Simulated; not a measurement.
MgZnO2 under changes of volume

One of the cells (12.324 Å³/atom); the others are scaled copies at fixed shape and fractional positions:

```
CELL_PARAMETERS angstrom
3.30570 0.00000 0.00000
-1.65285 2.86282 0.00000
0.00000 0.00000 5.20910
ATOMIC_POSITIONS crystal
Zn 0.66667 0.33333 0.00318
Mg 0.33333 0.66667 0.49674
O 0.66667 0.33333 0.38934
O 0.33333 0.66667 0.88273
```

The cell comes from a database or a generator and needn't be the stable form of this composition.

| Property | Result |
| --- | --- |
| Program | unnamed code |
| Functional | LDA |
| Potentials or basis | all-electron LAPW, scalar-relativistic |
| Cutoff | 381 eV (chosen from the basis error) |
| Basis error allowed | 0.002 eV/atom |
| k mesh | 9 × 9 × 5 |
| Occupations | fermi-dirac, width 0.05 eV |
| Spin | no spin polarisation |

| volume (Å³/atom) | energy over the lowest point (meV/atom) | pressure (GPa) | gap on the mesh (eV) | largest force (eV/Å) |
| --- | --- | --- | --- | --- |
| 11.585 | 0.00 | -2.3 | 1.81 | 0.176 |
| 11.831 | 5.75 | -5.1 | 1.75 | 0.202 |
| 12.078 | 15.46 | -7.5 | 1.70 | 0.225 |
| 12.324 | ? | ? | ? | ? |
| 12.571 | 45.09 | -11.6 | 1.60 | 0.263 |
| 12.817 | 64.29 | -13.3 | 1.55 | 0.278 |
| 13.064 | 86.00 | -14.9 | 1.51 | 0.292 |

Q: What does the run at 12.324 Å³/atom give?

A: Energy over the lowest point 28.70 meV/atom; pressure -9.7 GPa; gap on the mesh 1.65 eV; largest force 0.245 eV/Å.

Worked out: A Birch-Murnaghan fit of order 3 (a polynomial in V^(-2/3)) to the other rows has its minimum at 11.39 Å³/atom, just outside them, with B0 = V·E''(V) = 146 GPa and B' = 4.3 at fixed shape and positions, which overstates the stiffness. It gives 28.68 meV/atom at 12.324 Å³/atom, against the run's 28.70, and -dE/dV = -9.7 GPa, against -9.7. A straight line through the other rows of the gap, of slope -2.5 eV per unit of ln V (its deformation potential), gives 1.65 eV, against the run's 1.65.

Energies are extrapolated to zero smearing.

Timing: 7 timed runs behind this (LDA single point; inputs of 4 atoms) took 19 to 22 s of wall time each (median 21 s), on 2 threads of Intel Xeon Platinum 8488C (Sapphire Rapids). Launch command: `dft run input.yaml --threads 2 --pin off --max-ram 6144MiB --backend cpu --events-out ev --progress --plain --runs-dir out`. The hosts were shared, so the times are rough. The program was a development build.
